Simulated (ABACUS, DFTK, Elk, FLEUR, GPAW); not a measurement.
# Fitting the PBEsol energy curve of BP

```yaml
crystal:
  lattice:
    - [0.00000, 2.26900, 2.26900]
    - [2.26900, 0.00000, 2.26900]
    - [2.26900, 2.26900, 0.00000]
  atoms:
    - { symbol: P, position: [0.75000, 0.75000, 0.75000] }
    - { symbol: B, position: [0.00000, 0.00000, 0.00000] }
```

The cell was scaled at fixed shape and fractions and run with DFTK, PseudoDojo SR PBEsol 0.4.1 standard (PBEsol), cutoff 1034 eV; PBEsol, k mesh 10 × 10 × 10 on the cell of 2 atoms, fermi-dirac occupations of 0.05 eV, no spin polarisation, no spin-orbit coupling. Energies are those that the program minimises, any entropy of the smearing included.

```csv
V (Å³/atom),energy over the lowest row (meV/atom)
10.9807,15.50
11.2144,4.89
11.4480,0.00
11.6816,?
11.9153,5.34
12.1489,14.65
12.3825,27.86
```

Fit the third-order Birch-Murnaghan form, give V0, B0 and B′, and predict the energy left open.

With y = (V0/V)^(2/3), E = E0 + (9 V0 B0/16) [(y - 1)³ B′ + (y - 1)² (6 - 4y)]. Least squares through the rows shown give V0 = 11.5494 Å³/atom, E0 = -0.47 meV, B0 = 168.8 GPa (1 eV/Å³ = 160.218 GPa) and B′ = 3.76, with a largest miss of 0.01 meV. At V = 11.6816 the form with these constants gives 0.31 meV; the run gave 0.31 meV an atom. Other set-ups at this level, from all their volumes (Å³/atom, GPa): ABACUS, PseudoDojo NC SR 0.4.1 PBEsol standard, plane waves: V0 11.549, B0 168.8; Elk, all-electron APW+lo, large basis: V0 11.544, B0 169.4; FLEUR, all-electron, FLAPW: V0 11.541, B0 169.4; GPAW, PAW data sets generated for this functional: V0 11.570, B0 169.7. Measured volume: 11.7 Å³/atom at 299.8 K (arxiv:1906.04101), so the fit lies -1.3 % from it. Measured modulus: 174 GPa at 300 K (arxiv:1901.06272), so the fit lies -3.0 % from it. The runs are for a static lattice.

Wall time of the runs with 2 atoms in the input, where recorded: PBEsol equation of state in GPAW, 1.7 min on one thread. The times give a sense of scale. The hosts were shared, so the times are rough.
